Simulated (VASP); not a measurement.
# HfB (Fm-3m) in VASP: notebook

The runs below take HfB through single point, with PBE.

All numbers are computed with VASP 6.6.1; they aren't measurements. Logs are shortened: lines on timing, memory, paths and dates and some standing lists are left out, and cuts for length are marked.

### 1 The crystal as given

Symmetry: Fm-3m, No. 225, cubic system. The conventional cell has a = 4.620 Å, b = 4.620 Å, c = 4.620 Å, α = 90.00°, β = 90.00°, γ = 90.00°. Hf (site symmetry m-3m) has 6 B at 2.31 Å as nearest neighbours. Around B (site symmetry m-3m) lie 6 Hf at 2.31 Å.

### 2 Single point, PBE

File INCAR:

```
SYSTEM = HfB
  PREC = Accurate
  ENCUT = 650
  EDIFF = 1E-7
  ISMEAR = 0
  SIGMA = 0.2
  LREAL = .FALSE.
  LASPH = .TRUE.
  NELM = 100
  ALGO = Normal
  ISIF = 2
  LWAVE = .FALSE.
  LCHARG = .FALSE.
  GGA = PE
  ADDGRID = .FALSE.
```

File KPOINTS:

```
Automatic mesh
0
G
  11 11 11
  0 0 0
```

File POSCAR:

```
HfB
1.0
    0.0000000000      2.3100000000      2.3100000000
    2.3100000000      0.0000000000      2.3100000000
    2.3100000000      2.3100000000      0.0000000000
Hf B
1 1
Direct
    0.5000000000      0.5000000000      0.5000000000
    0.0000000000      0.0000000000      0.0000000000
```

Potentials or basis: VASP PAW PBE potentials, release 64 (Hf_pv, B_s).

The run is started by

```sh
> cat potpaw_PBE.64/Hf_pv/POTCAR potpaw_PBE.64/B_s/POTCAR > POTCAR
> mpirun -np 1 vasp_std > vasp.out
```

OUTCAR:

```text
SYSTEM = HfB
   PREC = Accurate
   ENCUT = 650
   EDIFF = 1E-7
   ISMEAR = 0
   LREAL = .FALSE.
   LASPH = .TRUE.
   NELM = 100
   ISIF = 2
   GGA = PE

 Found     56 irreducible k-points:

 Following reciprocal coordinates:
            Coordinates               Weight
  0.000000  0.000000  0.000000      1.000000
  0.090909  0.000000  0.000000      8.000000
  0.181818  0.000000  0.000000      8.000000
  0.272727  0.000000  0.000000      8.000000
  0.363636  0.000000  0.000000      8.000000
  0.454545  0.000000  0.000000      8.000000
   k-points           NKPTS =     56   k-points in BZ     NKDIM =     56   number of bands    NBANDS=     10
   number of dos      NEDOS =    301   number of ions     NIONS =      2
   total plane-waves  NPLWV =  21952
   dimension x,y,z NGX =    28 NGY =   28 NGZ =   28
   dimension x,y,z NGXF=    56 NGYF=   56 NGZF=   56
   ions per type =               1   1
   NGX,Y,Z   is equivalent  to a cutoff of  14.25, 14.25, 14.25 a.u.
   NGXF,Y,Z  is equivalent  to a cutoff of  28.50, 28.50, 28.50 a.u.
 SYSTEM =  HfB
   PREC   = accura    normal or accurate (medium, high low for compatibility)
   ISTART =      0    job   : 0-new  1-cont  2-samecut
   ICHARG =      2    charge: 1-file 2-atom 10-const
   ISPIN  =      1    spin polarized calculation?
   LNONCOLLINEAR =      F non collinear calculations
   LSORBIT =      F    spin-orbit coupling
   LASPH  =      T    aspherical Exc in radial PAW
   ENCUT  =  650.0 eV  47.77 Ry    6.91 a.u.   6.79  6.79  6.79*2*pi/ulx,y,z
   NELM   =    100;   NELMIN=  2; NELMDL= -5     # of ELM steps
   EDIFF  = 0.1E-06   stopping-criterion for ELM
   LREAL  =      F    real-space projection
   EDIFFG = 0.1E-05   stopping-criterion for IOM
   NSW    =      0    number of steps for IOM
   IBRION =     -1    ionic relax: 0-MD 1-quasi-New 2-CG
   NFREE  =      0    steps in history (QN), initial steepest desc. (CG)
   ISIF   =      2    stress and relaxation
   ISYM   =      2    0-nonsym 1-usesym 2-fastsym
   POTIM  = 0.5000    time-step for ionic-motion
   TEBEG  =    0.0;   TEEND  =   0.0 temperature during run
   PSTRESS=    0.0 pullay stress
   NELECT =      13.0000    total number of electrons
   NUPDOWN=      -1.0000    fix difference up-down
   EMIN   =  10.00;   EMAX   =-10.00  energy-range for DOS
   EFERMI =   0.00;   METHOD = LEGACY
   ISMEAR =     0;   SIGMA  =   0.20  broadening in eV -4-tet -1-fermi 0-gaus
   EFERMI_NEDOS =   21; number of points for ismear=-14 and -15
   IALGO  =     38    algorithm
   IMIX   =      4    mixing-type and parameters
     AMIX     =   0.40;   BMIX     =  1.00
     AMIX_MAG =   1.60;   BMIX_MAG =  1.00
  volume/ion in A,a.u.               =      12.33        83.18
  Fermi-wavevector in a.u.,A,eV,Ry     =   1.322617  2.499383 23.800871  1.749315
  Thomas-Fermi vector in A             =   2.452285
   LORBIT       =      0    0 simple, 1 ext, 2 COOP (PROOUT), +10 PAW based schemes
   GGA     = PE    functional components
   LHFCALC =     F    Hartree Fock is set to
   AEXX    =    0.0000 exact exchange contribution
   IVDW    =     0    specifies the selected vdW correction
   LEPSILON=     F    determine dielectric tensor
   LRPA    =     F    only Hartree local field effects (RPA)
 non-spin polarized calculation
 Gauss-broadening in eV      SIGMA  =   0.20
  energy-cutoff  :      650.00
  volume of cell :       24.65
 maximum number of plane-waves:       950
   NGX = 13   NGY = 13   NGZ = 13

 number of electron      13.0000000 magnetization

 Free energy of the ion-electron system (eV)
  ---------------------------------------------------
  ext. energy  EPLUGINS =         0.00000000
  ---------------------------------------------------
  free energy    TOTEN  =       -17.15967194 eV

  energy without entropy =      -17.13711450  energy(sigma->0) =      -17.14839322

 E-fermi :   5.7693     XC(G=0): -12.2674

 val. band max:        5.7660526437   @ k =   0.2727   0.1818   0.0000
 cond. band min:       5.7761856905   @ k =   0.1818   0.0000   0.0000
 fundamental gap:      0.0101330468
 Fermi energy:         5.7693129849

 k-point     1 :       0.0000    0.0000    0.0000
  band No.  band energies     occupation
      1     -22.5690      2.00000
      2     -22.5690      2.00000
      3     -22.5690      2.00000
      4      -3.8448      2.00000
      5       7.9321      0.00000
      6       7.9321      0.00000
      7       7.9321      0.00000
      8       9.6865      0.00000
      9       9.6865      0.00000
     10       9.6865      0.00000

 k-point     2 :       0.0909    0.0000    0.0000
  band No.  band energies     occupation
      1     -22.6311      2.00000
      2     -22.5753      2.00000
      3     -22.5753      2.00000
      4      -3.6056      2.00000
      5       7.1473      0.00000
      6       7.6571      0.00000
      7       7.6571      0.00000
      8       8.6701      0.00000
      9       8.6701      0.00000
     10      10.0919      0.00000

 k-point     3 :       0.1818    0.0000    0.0000
  band No.  band energies     occupation
      1     -22.7938      2.00000
      2     -22.5920      2.00000
      3     -22.5920      2.00000
      4      -2.9289      2.00000
      5       5.7762      0.96124
      6       6.4968      0.00000
      7       6.4968      0.00000
      8       9.0831      0.00000
      9       9.0831      0.00000
     10      10.5627      0.00000

 k-point     4 :       0.2727    0.0000    0.0000
  band No.  band energies     occupation
      1     -22.9993      2.00000
      2     -22.6137      2.00000
      3     -22.6137      2.00000
      4      -1.9256      2.00000
      5       4.3925      2.00000
      6       5.4678      1.96701
      7       5.4678      1.96701
      8      10.0321      0.00000
      9      10.0321      0.00000
     10      11.0162      0.00000

 k-point     5 :       0.3636    0.0000    0.0000
  band No.  band energies     occupation
      1     -23.1811      2.00000
      2     -22.6335      2.00000
      3     -22.6335      2.00000
      4      -0.7490      2.00000
      5       3.1097      2.00000
      6       4.7601      2.00000
      7       4.7601      2.00000
      8      11.1891      0.00000
      9      11.1891      0.00000
     10      11.7255      0.00000

 k-point     6 :       0.4545    0.0000    0.0000
  band No.  band energies     occupation
      1     -23.2863      2.00000
      2     -22.6453      2.00000
      3     -22.6453      2.00000
      4       0.4018      2.00000
      5       1.9692      2.00000
      6       4.4018      2.00000
      7       4.4018      2.00000
      8      12.1221      0.00000
      9      12.1221      0.00000
     10      12.8533      0.00000

 [... further k-points ...]

------------------------ aborting loop because EDIFF is reached ----------------------------------------

  FORCE on cell =-STRESS in cart. coord.  units (eV):
  Direction    XX          YY          ZZ          XY          YZ          ZX
  --------------------------------------------------------------------------------------
  -------------------------------------------------------------------------------------
  Total        4.7405290      4.7405290      4.7405290     -0.0000000     -0.0000000      0.0000000
  in kB      308.0856360    308.0856360    308.0856360     -0.0000000     -0.0000000      0.0000000
  external PRESSURE =     308.0856360 kB  Pullay stress =       0.0000000 kB

 VOLUME and BASIS-vectors are now :
 -----------------------------------------------------------------------------
  energy-cutoff  :      650.00
  volume of cell :       24.65
      direct lattice vectors                 reciprocal lattice vectors
     0.000000000  2.310000000  2.310000000    -0.216450216  0.216450216  0.216450216
     2.310000000  0.000000000  2.310000000     0.216450216 -0.216450216  0.216450216
     2.310000000  2.310000000  0.000000000     0.216450216  0.216450216 -0.216450216

 POSITION                                       TOTAL-FORCE (eV/Angst)
 -----------------------------------------------------------------------------------
      2.31000      2.31000      2.31000         0.000000      0.000000      0.000000
      0.00000      0.00000      0.00000        -0.000000     -0.000000     -0.000000
 -----------------------------------------------------------------------------------
    total drift:                                0.000000      0.000000      0.000000

  FREE ENERGIE OF THE ION-ELECTRON SYSTEM (eV)
  ---------------------------------------------------
  free  energy   TOTEN  =       -17.1596719443 eV

  energy  without entropy=      -17.1371144960  energy(sigma->0) =      -17.14839322
```

It took 9.9 s on 1 thread of Intel Xeon 6975P-C (Granite Rapids), shared host; peak memory 0.17 GiB.

The run converged, but some of its settings lie outside the range that counts as converged, so its numbers aren't taken as properties of the crystal.

What came out:

| Item | Value |
| --- | --- |
| Free energy | -17.1597 eV |
| Pressure | 30.8 GPa |
| Band gap on the k mesh | none (metal or under the smearing width) |

Caveat: the pressure on the cell as given is tens of GPa.

### 3 Single point, PBE

INCAR is that of step 2.

KPOINTS is that of step 2.

File POSCAR:

```
HfB
1.0
    0.0000000000      2.3100000000      2.3100000000
    2.3100000000      0.0000000000      2.3100000000
    2.3100000000      2.3100000000      0.0000000000
Hf B
1 1
Direct
    0.5151560000      0.4972490000      0.5170180000
   -0.0078840000     -0.0130770000      0.0248910000
```

Potentials or basis: VASP PAW PBE potentials, release 64 (Hf_pv, B_s).

The run is started by

```sh
> cat potpaw_PBE.64/Hf_pv/POTCAR potpaw_PBE.64/B_s/POTCAR > POTCAR
> mpirun -np 1 vasp_std > vasp.out
```

Run time: 96 s. Hardware: 1 thread of Intel Xeon 6975P-C (Granite Rapids), shared host; peak memory 0.4 GiB.

These settings aren't checked as converged: the numbers below hold their error.

What came out:

| Property | Result |
| --- | --- |
| Free energy | -17.1185 eV |
| Pressure | 31.3 GPa |
| Largest force | 0.976 eV/Å |
| Band gap on the k mesh | none (metal or under the smearing width) |

### 4 The reference run

An earlier run on the cell as given: functional PBE; potentials or basis VASP PAW PBE potentials, release 64 (Hf_pv, B); cutoff 520 eV; k mesh 10 × 10 × 10; occupations fermi-dirac, width 0.05 eV; no spin polarisation.

- Pressure: 30.5 GPa
- Band gap on the k mesh: none (metal or under the smearing width)
